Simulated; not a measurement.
# Ti4Bi2O11: do the settings matter for the field gradients?

Cell: an entry of the Crystallography Open Database (COD), taken as it stands.

```cif
data_Ti4Bi2O11
_symmetry_space_group_name_H-M 'C2/m'
_symmetry_Int_Tables_number 12
_cell_length_a 14.6412
_cell_length_b 3.8032
_cell_length_c 10.1483
_cell_angle_alpha 90.000
_cell_angle_beta 132.586
_cell_angle_gamma 90.000
loop_
_atom_site_label
_atom_site_type_symbol
_atom_site_symmetry_multiplicity
_atom_site_Wyckoff_symbol
_atom_site_fract_x
_atom_site_fract_y
_atom_site_fract_z
Ti1 Ti 4 i 0.6621 0.0000 0.2172
Ti3 Ti 4 i 0.6204 0.0000 0.5333
Bi Bi 4 i 0.1088 0.0000 0.8579
O7 O 4 i 0.2006 0.0000 0.2418
O9 O 4 i 0.8551 0.0000 0.4296
O11 O 2 b 0.5000 0.0000 0.0000
O12 O 4 i 0.4369 0.0000 0.3333
O14 O 4 i 0.6225 0.0000 0.3497
O16 O 4 i 0.7109 0.0000 0.0551
```

One atom of each set is listed; the run and its k-mesh use a cell of 17 atoms with edges of 7.56, 7.56, 10.15 Å.

Reference run. All values are calculated (DFT, PBE, plane waves and PAW, scalar-relativistic, 420 eV cutoff, Γ-centred 7×7×4 k-points, Fermi–Dirac smearing 0.02 eV), not measured.

Question: The input is changed as follows: `magnetization`: not typed → {spin_polarized: true}; `total_charge`: not typed → -1. What happens to V_zz (10²¹ V/m²) and η?

Answer: 

```csv
site,V_zz reference,η reference,V_zz changed,η changed
Ti1,0.62,0.64,-0.82,0.70
Ti3,2.57,0.10,3.46,0.20
Bi,-49.2,0.56,-38.3,0.29
O7,-2.50,0.63,-2.32,0.60
O9,-2.52,0.08,-2.38,0.17
O11,-1.97,0.29,-1.78,0.53
O12,-3.02,0.72,-3.23,0.74
O14,1.01,0.38,0.73,0.44
O16,4.46,0.49,4.63,0.52
```

The largest change of V_zz along a kept axis is on Bi, from -49.2 to -38.3. In per cent, |V_zz| changes by +35 on Ti, -22 on Bi, -7 to +7 on O (all sites that start above 2). Where |V_zz| stays above 0.1 and the axes keep their order, η moves most on O11, from 0.29 to 0.53. On Bi, Ti3, O9 V_xx and V_yy change places (or their axes turn by over 50°), so the two values of η hide a larger change. On Ti1 the largest principal value lies along another axis in the second run, so the two V_zz can't be compared directly. The changed cell holds a charge of -1 on a uniform background, so it isn't the neutral crystal. The gap no longer holds the Fermi energy in the changed run, so its gradients also hang on the k-mesh and the smearing. SCF iterations: 10 and 18. New warnings: no starting moments.

On the reference run: At this cell the principal stresses reach 5 GPa in size with PBE, which can matter for small gradients. The largest force is 0.5 eV/Å, so the atoms aren't at the calculated equilibrium and relaxing them would move these values. Spin–orbit coupling is left out, which by the program's warning shifts gradients at and beside heavy atoms such as Bi by some per cent, and by up to a factor of two.

Time and hardware: of two timed runs behind this (inputs of 17 atoms), the shorter took 2 min of wall time and the longer 4.1 min, on one thread of Arm Neoverse V1. Launch command: `dft run input.yaml --threads 1 --pin off --max-ram 3072MiB --backend cpu --events-out ev --progress --plain --runs-dir out`. The hosts were shared, so the times are rough. The program was a development build.
